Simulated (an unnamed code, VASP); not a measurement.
## HgS: VASP beside the unnamed code

```xyz
2
Lattice="0.0000 2.9259 2.9259 2.9259 0.0000 2.9259 2.9259 2.9259 0.0000" Properties=species:S:1:pos:R:3 pbc="T T T"
Hg    0.0000    0.0000    0.0000
S     4.3888    4.3888    4.3888
```

Measurements of this composition are mostly on another form, of space group No. 152.

Alike in both runs: task relaxation of cell and atoms; functional PBE0; k mesh 4 × 4 × 4; occupations fermi-dirac, width 0.05 eV; no spin polarisation.

|  | VASP | unnamed code |
| --- | --- | --- |
| version | VASP 6.6.1 | unnamed code |
| potentials or method | VASP PAW PBE potentials, release 64 (Hg, S) | unnamed-code PAW |
| plane-wave cutoff (eV) | 600 | 420 |
| valence electrons in the cell | 18 | 26 |

|  | VASP | unnamed code | unnamed code less VASP |
| --- | --- | --- | --- |
| gap on the k mesh at the Fermi level, each at its own relaxed structure (eV) | 1.06 | 1.05 | -0.005 |
| relaxed volume (Å³/atom) | 26.09 | 26.00 | -0.091 |
| relaxed cell length with the largest relative difference (Å) | 4.194 | 4.189 | -0.0049 |
| energy change over the relaxation (meV/atom) | -8 | -7 | +1.5 |

The two sets of potentials don't hold the same shells in valence.

Caveats: the k mesh is coarse (spacing up to 0.46 Å⁻¹), so the values aren't converged, least of all with exact exchange; spin-orbit coupling is left out, which moves the levels of the heavy elements; the PAW data sets were made with another functional, which shifts forces and pressure a little (VASP); the plane-wave basis is chosen anew once the cell has moved, so the energies of steps on either side of that aren't comparable (unnamed code); the PAW data sets come from PBE, with cores solved anew for the run's functional, which leaves a small shift of forces and pressure (unnamed code). Zero-point motion and thermal expansion aren't in these numbers.

Run times:

- unnamed code: 70 s of wall time on 2 threads of an Intel Xeon at 2.5 GHz (Skylake/Cascade Lake), started by `dft run input.yaml --threads 2 --pin off --max-ram 5632MiB --backend cpu --events-out ev --progress --plain --runs-dir out`.

Each run was timed once on a host shared with other jobs, which can slow it. The unnamed code's time covers its whole relaxation, of 4 steps. The unnamed code was a development build.
